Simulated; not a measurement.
# Fe: pressure against volume

An exercise on one series of results from a longer session: the logs are not shown, and one member is left open.

Computed with an electronic-structure code (DFT PBE, scalar-relativistic, unless a step's input says otherwise).

15 further runs of the same task are left out: 15 that didn't finish.

### The starting structure

Symmetry: P-1, No. 2, triclinic system. The conventional cell has a = 2.415 Å, b = 2.647 Å, c = 4.273 Å, α = 89.96°, β = 89.90°, γ = 63.01°. Around Fe (site symmetry 1) lie 12 Fe at 2.42 to 2.69 Å.

Coordinates:

```cif
data_structure
_symmetry_space_group_name_H-M 'P 1'
_symmetry_Int_Tables_number 1
_cell_length_a 2.4154
_cell_length_b 2.6470
_cell_length_c 4.2731
_cell_angle_alpha 89.958
_cell_angle_beta 89.903
_cell_angle_gamma 63.011
_cell_volume 24.34
loop_
_atom_site_label
_atom_site_type_symbol
_atom_site_fract_x
_atom_site_fract_y
_atom_site_fract_z
_atom_site_occupancy
Fe1 Fe 0.86300 0.77052 0.75000 1
Fe2 Fe 0.13700 0.22948 0.25000 1
```

Atoms are numbered in the order of the input: Fe1, Fe2.

The first run:

Input file input.yaml:

```yaml
crystal:
  lattice:
    - [2.3660663217, 0.0, 0.0]
    - [1.1767337509, 2.3105242992, 0.0]
    - [0.007109542, -0.0001576676, 4.1858564258]
  atoms:
    - { symbol: Fe, position: [0.86300463, 0.77051534, 0.7500009], spin: 3.0 }
    - { symbol: Fe, position: [0.13699537, 0.22948466, 0.2499991], spin: 3.0 }
magnetization:
  spin_polarized: true
kpoints:
  mp_grid: { grid: [19, 17, 10] }
scf:
  occupations: { method: fermi_dirac, width: 0.05 }
hamiltonian:
  xc: pbe
  pseudopotentials: { kind: paw }
output:
  forces: true
  stress: true
  eigenvalues: true
  efg: { contact_densities: true }
```

The run is started by

```bash
dft run input.yaml --threads 1 --pin off --max-ram 3072MiB --backend cpu --events-out ev --progress --plain --runs-dir out
```

Steps of the session up to this table: Volume × 0.94, PAW; Volume × 0.96, PAW; Volume × 0.98, PAW; Volume × 0.99, PAW; Volume × 1.01, PAW; Volume × 1.02, PAW; Volume × 1.04, PAW; Volume × 1.06, PAW.

One of the session's tables, all rows but one given; the rest of the session is left out.

It belongs to the step «The equation of state». 

```
method  volume (Å³/atom)  F above the lowest (meV/atom)  largest force (eV/Å)  moment Fe1 (μB)
   PAW            11.442                            8.9                 0.069             2.37
   PAW            11.685                            2.1                 0.065             2.43
   PAW            11.929                            0.0                 0.065             2.50
   PAW            12.050                              ?                     ?                ?
   PAW            12.294                            4.2                 0.070             2.59
   PAW            12.415                            7.5                 0.071             2.62
   PAW            12.659                           17.0                 0.068             2.65
   PAW            12.902                           30.2                 0.062             2.68
```

Q: Estimate the row for PAW, 12.050 from the others.

The run gave: F above the lowest (meV/atom): 0.5; largest force (eV/Å): 0.067; moment Fe1 (μB): 2.54. In the column «F above the lowest (meV/atom)» it lies between PAW, 11.929 (0.0) and PAW, 11.685 (2.1).

To keep in mind: Other magnetic orders may lie lower; this is the state that the run reached.

Run times: 8 timed runs behind this (inputs of 2 atoms) took 60 to 78 s of wall time each (median 68 s), on one thread of Intel Xeon 6975P-C (Granite Rapids). The hosts were shared, so the times are rough. The program was a development build.
